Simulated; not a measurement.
Na₂S (antifluorite), relaxed with r2SCAN, was run in a plane-wave code under altered settings. All numbers are computed, without spin polarisation but where a row says otherwise.

```yaml
crystal:
  lattice:
    - [0.00000, 3.25543, 3.25543]
    - [3.25543, 0.00000, 3.25543]
    - [3.25543, 3.25543, 0.00000]
  atoms:
    - { symbol: S, position: [0.00000, 0.00000, 0.00000] }
    - { symbol: Na, position: [0.25000, 0.25000, 0.25000] }
    - { symbol: Na, position: [0.75000, 0.75000, 0.75000] }
```

The base run's other keys:
```yaml
kpoints:
  mp_grid: { grid: [4, 4, 4] }
hamiltonian:
  xc: hse06
scf:
  occupations: { method: fixed }
  n_extra_bands: 4
```

It takes 11 iterations with 1363 plane waves at 420 eV and 8 k points, and leaves a mean stress of +0.18 GPa. The gap over this mesh is 3.527 eV.

Outcomes, with energy and stress as changes against the base:

| setting | outcome | ΔF (meV/atom) | Δ mean stress (GPa) | gap on the mesh (eV) | iterations |
| --- | --- | --- | --- | --- | --- |
| scf.exx.q_mesh: [5, 5, 5] | refused | – | – | – | – |
| PBE hybrid, exx coeff 0.5, omega 0.3 1/Å | converged | – | -0.5 | 4.158 | 15 |
| PBE hybrid, exx coeff 0.1, unscreened | converged | – | +0.4 | 3.191 | 10 |
| scf.exx.ecutfock_ratio: 2 | converged | +0.1 | 0.0 | 3.527 | 11 |
| hamiltonian.dispersion: rvv10 | refused | – | – | – | – |

A dash marks a value that wasn't obtained or can't be compared. Stress is positive in compression.

- scf.exx.q_mesh: [5, 5, 5]. The input is refused before any iteration. Error: invalid value for `scf.exx.q_mesh`: must divide elementwise kpoints.mp_grid.grid
- PBE hybrid, exx coeff 0.5, omega 0.3 1/Å. That is 50 % exact exchange, screened with ω = 0.3 1/Å, against HSE06's 25 % screened at 0.208 1/Å. The mean stress moves by -0.5 GPa and the gap on the mesh by +0.630 eV (to 4.158). Totals of different functionals aren't comparable.
- PBE hybrid, exx coeff 0.1, unscreened. That is 10 % exact exchange, at all ranges, against HSE06's 25 % screened at 0.208 1/Å. The mean stress moves by +0.4 GPa and the gap on the mesh by -0.337 eV (to 3.191). Totals of different functionals aren't comparable.
- hamiltonian.dispersion: rvv10. The program doesn't start. Error: inconsistent input (hamiltonian.dispersion, hamiltonian.xc): `dispersion: rvv10` has no transferable b for PBE exchange — Sabatini et al. (2013) fitted b=6.3 to rPW86, and the PBE refits of Peng & Perdew (2017) are task-dependent (b=6.6 S22 / b=10.0 layered). Use `xc: {exchange: rpw86, correlation […]

Within 1 meV an atom, 0.1 GPa and 0.005 eV of the base stay: scf.exx.ecutfock_ratio: 2.

The program warns that its thresholds are loose for a hybrid's stress.

The meshes of the hybrids are coarse, so their gaps aren't converged to the digits shown.
